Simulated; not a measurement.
**TiGe₂ + TiSb₂ → 2 TiGeSb**

All three solids are relaxed on PAW files, and every method takes those cells: TiGeSb in P4/nmm, a = 3.73 Å, b = 3.73 Å, c = 8.26 Å, α = 90.00°, β = 90.00°, γ = 90.00°, 9×9×4 k mesh, smearing 0.05 eV; TiGe₂ in Fddd, a = 5.06 Å, b = 8.66 Å, c = 8.83 Å, α = 90.00°, β = 90.00°, γ = 90.00°, 8×8×8 k mesh, smearing 0.05 eV; TiSb₂ in I4/mcm, a = 6.73 Å, b = 6.73 Å, c = 5.81 Å, α = 90.00°, β = 90.00°, γ = 90.00°, 8×8×8 k mesh, smearing 0.05 eV.

The product's cell, then the reactants':

```xyz
6
Lattice="3.7270 0.0000 0.0000 0.0000 3.7270 0.0000 0.0000 0.0000 8.2604" Properties=species:S:1:pos:R:3 pbc="T T T"
Ti    1.8635    0.0000    2.0436
Ti    0.0000    1.8635    6.2168
Ge    0.0000    0.0000    0.0000
Ge    1.8635    1.8635    0.0000
Sb    1.8635    0.0000    5.0940
Sb    0.0000    1.8635    3.1664
```

```xyz
6
Lattice="0.0000 4.4173 4.3324 2.5318 0.0000 4.3324 2.5318 4.4173 0.0000" Properties=species:S:1:pos:R:3 pbc="T T T"
Ti    0.0000    0.0000    0.0000
Ti    1.2659    2.2087    2.1662
Ge    2.5318    4.4173    5.7937
Ge    2.5318    4.4173    2.8712
Ge    3.7977    6.6260    5.0374
Ge    3.7977    6.6260    7.9599
```

```
CELL_PARAMETERS angstrom
-3.36302 3.36302 2.90373
3.36302 -3.36302 2.90373
3.36302 3.36302 -2.90373
ATOMIC_POSITIONS crystal
Ti 0.25000 0.25000 0.00000
Ti 0.75000 0.75000 0.00000
Sb 0.65265 0.15265 0.80531
Sb 0.15265 0.34735 0.50000
Sb 0.34735 0.84735 0.19469
Sb 0.84735 0.65265 0.50000
```

Level of theory: DFT with PBE, scalar-relativistic, in the program; no spin polarisation. LAPW: all electrons, basis error target 0.5 meV/atom; PAW: frozen-core files, cutoff 420 eV; norm-conserving: pseudopotentials, cutoff 1155 eV.

Energies are at zero smearing and zero temperature. The structures come from databases; a reactant may be hypothetical or may itself decompose, and needn't be the lowest polymorph.

Spin–orbit coupling is left out, which matters for the heavy atoms. The norm-conserving files are those that the library serves for this functional.

What is the reaction energy per atom of the product, by each method?

LAPW -19.4 meV/atom; PAW -19.5 meV/atom; norm-conserving -19.3 meV/atom. The product is favoured against these reactants.

How does the volume change, and what would pressure do?

It changes by +0.5 %, so pressure favours the reactants.

Timing: 9 timed runs behind this (inputs of 6 atoms) took 47 s to 2 min of wall time each (median 75 s), on 2 threads of Arm Neoverse V1. Launch command: `dft run input.yaml --threads 2 --pin off --max-ram 5120MiB --backend cpu --events-out ev --progress --plain --runs-dir out`. The hosts were shared, so the times are rough. The program was a development build.
